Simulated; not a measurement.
# MgTe: equation of state

An exercise on one series of results from a longer session: the logs are not shown, and one member is left open.

Computed with an electronic-structure code (DFT PBEsol, scalar-relativistic, unless a step's input says otherwise).

## The starting structure

The structure is hexagonal, space group P6_3mc (No. 186). The conventional cell has a = 4.540 Å, b = 4.540 Å, c = 7.395 Å, α = 90.00°, β = 90.00°, γ = 120.00°. Mg (site symmetry 3m) is surrounded by 4 Te at 2.74 to 2.79 Å. Te (site symmetry 3m) has 4 Mg at 2.74 to 2.79 Å as nearest neighbours.

As a file:

```
CELL_PARAMETERS angstrom
4.54000 0.00000 0.00000
-2.27000 3.93176 0.00000
0.00000 0.00000 7.39500
ATOMIC_POSITIONS crystal
Mg 0.33333 0.66667 0.00000
Mg 0.66667 0.33333 0.50000
Te 0.33333 0.66667 0.37000
Te 0.66667 0.33333 0.87000
```

Atoms are numbered in the order of the input: Mg1, Mg2, Te3, Te4.

The first run:

The input, input.yaml:

```yaml
crystal:
  lattice:
    - [4.4473229131, 0.0, 0.0]
    - [-2.2236614566, 3.8514946216, 0.0]
    - [0.0, 0.0, 7.244039274]
  atoms:
    - { symbol: Mg, position: [0.3333333333, 0.6666666667, 0.0] }
    - { symbol: Mg, position: [0.6666666667, 0.3333333333, 0.5] }
    - { symbol: Te, position: [0.3333333333, 0.6666666667, 0.37] }
    - { symbol: Te, position: [0.6666666667, 0.3333333333, 0.87] }
kpoints:
  mp_grid: { grid: [9, 9, 5] }
  band_path:
    path:
      - [0.0, 0.0, 0.0]
      - [0.5, 0.0, 0.0]
      - [0.3333333333, 0.3333333333, 0.0]
      - [0.0, 0.0, 0.0]
      - [0.0, 0.0, 0.5]
      - [0.5, 0.0, 0.5]
      - [0.3333333333, 0.3333333333, 0.5]
      - [0.0, 0.0, 0.5]
      - [0.5, 0.0, 0.5]
    npoints: 5
scf:
  occupations: { method: fermi_dirac, width: 0.03 }
hamiltonian:
  xc: pbesol
  pseudopotentials: { kind: all_electron, lapw: { basis_error: 0.0005 } }
output:
  forces: true
  stress: true
  eigenvalues: true
```

The run is started by

```console
$ dft run input.yaml --threads 1 --pin off --max-ram 6144MiB --backend cpu --events-out ev --progress --plain --runs-dir out
```

Among the steps run: Volume × 0.94, LAPW; Volume × 0.94, PAW; Volume × 0.94, crystal datasets; Volume × 0.98, LAPW; Volume × 0.98, PAW; Volume × 0.98, crystal datasets; Volume × 1.01, LAPW; Volume × 1.01, PAW; Volume × 1.01, crystal datasets; Volume × 1.04, LAPW; Volume × 1.04, PAW; Volume × 1.04, crystal datasets.

One of the session's tables, all rows but one given; the rest of the session is left out.

| method | volume (Å³/atom) | pressure (GPa) | gap on the k mesh (eV) | largest force (eV/Å) |
| --- | --- | --- | --- | --- |
| LAPW | 31.020 | 3.11 | 2.70 | 0.250 |
| LAPW | 32.341 | 1.24 | 2.51 | 0.225 |
| LAPW | 33.331 | 0.07 | 2.37 | 0.208 |
| LAPW | 34.321 | -0.93 | 2.25 | 0.193 |
| PAW | 31.020 | 3.12 | 2.70 | 0.250 |
| PAW | 32.341 | ? | ? | ? |
| PAW | 33.331 | 0.08 | 2.37 | 0.208 |
| PAW | 34.321 | -0.92 | 2.25 | 0.193 |
| crystal datasets | 31.020 | 3.11 | 2.70 | 0.250 |
| crystal datasets | 32.341 | 1.24 | 2.51 | 0.225 |
| crystal datasets | 33.331 | 0.07 | 2.37 | 0.208 |
| crystal datasets | 34.321 | -0.93 | 2.25 | 0.193 |

**Question.** Estimate the row for PAW, 32.341.

**Answer.** pressure (GPa): 1.25; gap on the k mesh (eV): 2.51; largest force (eV/Å): 0.225. In the column «pressure (GPa)» it lies between crystal datasets, 32.341 (1.24) and LAPW, 31.020 (3.11).

To keep in mind: Shape and positions are held, so a fully relaxed modulus can be lower. Warnings in the runs' records: gradients without spin orbit, crystal datasets made.

Cost: 12 timed runs behind this (inputs of 4 atoms) took 13 to 74 s of wall time each (median 38 s), on one thread of Arm Neoverse V2. The hosts were shared, and the program was a development build.
